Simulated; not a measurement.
CdBr2 (R-3m) from a database structure, relaxed with r2SCAN+rVV10. The symmetry is R-3m (No. 166, trigonal); conventional cell a = 3.980 Å, c = 37.645 Å, 28.69 Å³ an atom. Cd has 6 Br at 2.78 Å; Br has 3 Cd at 2.78 Å.

The axes x, y and z are those of this cell:
```
Cd Br
1.0
     1.98998    1.14891   12.54817
    -1.98998    1.14891   12.54817
     0.00000   -2.29783   12.54817
Cd Br
2 4
Direct
  0.00000 0.00000 0.00000
  0.50000 0.50000 0.50000
  0.20829 0.20829 0.20829
  0.79171 0.79171 0.79171
  0.62504 0.62504 0.62504
  0.37496 0.37496 0.37496
```

Unstrained: The PBE gap is indirect, 2.862 eV (k = (0.083, 0.172, 0.172) to Γ), below the direct gap of 2.863 eV at Γ. Least and direct gap differ so little that the kind isn't settled. With r2SCAN the valence top lies at k = (0.083, 0.172, 0.172) and the conduction bottom at Γ, 3.498 eV higher; the smallest vertical gap, at Γ, is 3.501 eV. Least and direct gap differ so little that the kind isn't settled. With HSE06 the valence top lies at k = (0.083, 0.172, 0.172) and the conduction bottom at Γ, 4.065 eV higher; the smallest vertical gap, at Γ, is 4.070 eV. Least and direct gap differ so little that the kind isn't settled. Meshes: PBE 8×8×8, r2SCAN 8×8×8, HSE06 4×4×4. Strains are changes of length per length, and xy shears are angles. After each strain the atoms were relaxed again with r2SCAN+rVV10 in this cell and within any symmetry left, so distortions that break it or need a larger cell weren't tested; points keep the names that they have in the unstrained zone. (Simulation; spin polarisation is off.)

Q: Apply isotropic +2.02 % on every length. How far does the gap move, against the unstrained cell?

A: PBE: the gap goes from 2.862 to 2.840 eV (-0.022 eV); the edges go from (0.083, 0.172, 0.172) → Γ to Γ–S₀ (0.43) → Γ. r2SCAN: the gap goes from 3.498 to 3.452 eV (-0.046 eV); the edges go from (0.083, 0.172, 0.172) → Γ to Γ–S₀ (0.43) → Γ. HSE06: the gap goes from 4.065 to 4.037 eV (-0.028 eV); the edges go from (0.083, 0.172, 0.172) → Γ to Γ–S₀ (0.43) → Γ.

Q: Estimate what biaxial -5.01 % in x and y, z held does to the gap.

A: PBE: the gap goes from 2.862 to 2.847 eV (-0.015 eV); least and direct gap lie within 0.04 eV, so its kind isn't settled. r2SCAN: the gap goes from 3.498 to 3.512 eV (+0.014 eV); least and direct gap lie within 0.04 eV, so its kind isn't settled. HSE06: the gap goes from 4.065 to 4.064 eV (-0.001 eV); least and direct gap lie within 0.04 eV, so its kind isn't settled.

Q: Estimate what xy shear, engineering strain (angle) -3.73 % does to the gap.

A: PBE: the gap goes from 2.862 to 2.806 eV (-0.056 eV); the edges go from (0.083, 0.172, 0.172) → Γ to (0.260, 0.104, 0.260) → Γ. r2SCAN: the gap goes from 3.498 to 3.438 eV (-0.060 eV); the edges go from (0.083, 0.172, 0.172) → Γ to (0.260, 0.104, 0.260) → Γ.

The runs are scalar-relativistic, without spin-orbit coupling.

Where an edge lies off the special points, it is a point of the mesh or the k point where a search put PBE's edge or least direct gap, reused for the other functionals, whose own edges may lie a little apart.

Coordinates of k points refer to the reciprocal vectors of the primitive cell of the runs.

Wall times with 6 atoms in the input: PBE single point (4 runs), 7.9 to 27 s each; r2SCAN single point (4 runs), 19 to 61 s each; HSE06 single point (3 runs), 2.4 to 2.6 min each. They ran on 4 threads of Arm Neoverse V1. Launch command: `dft run input.yaml --threads 4 --pin off --max-ram 4608MiB --backend cpu --events-out ev --progress --plain --runs-dir out`. This isn't a like-for-like benchmark. The hosts were shared, so the times are rough. The program was a development build.
